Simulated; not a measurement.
## ScF3 under changes of volume

One of the cells (16.150 Å³/atom); the others are scaled copies at fixed shape and fractional positions:

```xyz
4
Lattice="4.0125 0.0000 0.0000 0.0000 4.0125 0.0000 0.0000 0.0000 4.0125" Properties=species:S:1:pos:R:3 pbc="T T T"
Sc    0.0000    0.0000    0.0000
F     0.0000    0.0000    2.0062
F     0.0000    2.0062    0.0000
F     2.0062    0.0000    0.0000
```

```yaml
Program: an electronic-structure code
Functional: r2SCAN
Potentials_or_basis: all-electron LAPW, scalar-relativistic
Cutoff: 355 eV (chosen from the basis error)
Basis_error_allowed: 0.002 eV/atom
k_mesh: 7 × 7 × 7
Occupations: fermi-dirac, width 0.05 eV
Spin: no spin polarisation
```

```csv
volume (Å³/atom),energy over the lowest point (meV/atom),pressure (GPa),gap on the mesh (eV)
15.181,29.29,8.6,7.43
15.504,14.66,5.9,7.32
15.827,?,?,?
16.150,0.53,1.3,7.09
16.473,0.00,-0.7,6.98
16.796,3.24,-2.5,6.87
17.119,9.90,-4.1,6.76
```

Question: What does the run at 15.827 Å³/atom give?

Answer: Energy over the lowest point 5.25 meV/atom; pressure 3.5 GPa; gap on the mesh 7.20 eV.

Worked out: A Birch-Murnaghan fit of order 3 (a polynomial in V^(-2/3)) to the other rows has its minimum at 16.35 Å³/atom with B0 = V·E''(V) = 99 GPa and B' = 4.4. It gives 5.26 meV/atom at 15.827 Å³/atom, against the run's 5.25, and -dE/dV = 3.5 GPa, against 3.5. A straight line through the other rows of the gap, of slope -5.59 eV per unit of ln V, gives 7.20 eV, against the run's 7.20.

Energies are extrapolated to zero smearing.

Caveats: an odd mesh through Γ misses points on the zone boundary, where band edges often lie.

Time and hardware: 7 timed runs behind this (r2SCAN single point; inputs of 4 atoms) took 15 to 17 s of wall time each (median 15 s), on 2 threads of Intel Xeon at 2.5 GHz (Skylake/Cascade Lake). Launch command: `dft run input.yaml --threads 2 --pin off --max-ram 8192MiB --backend cpu --events-out ev --progress --plain --runs-dir out`. The hosts were shared, so the times are rough. The program was a development build.
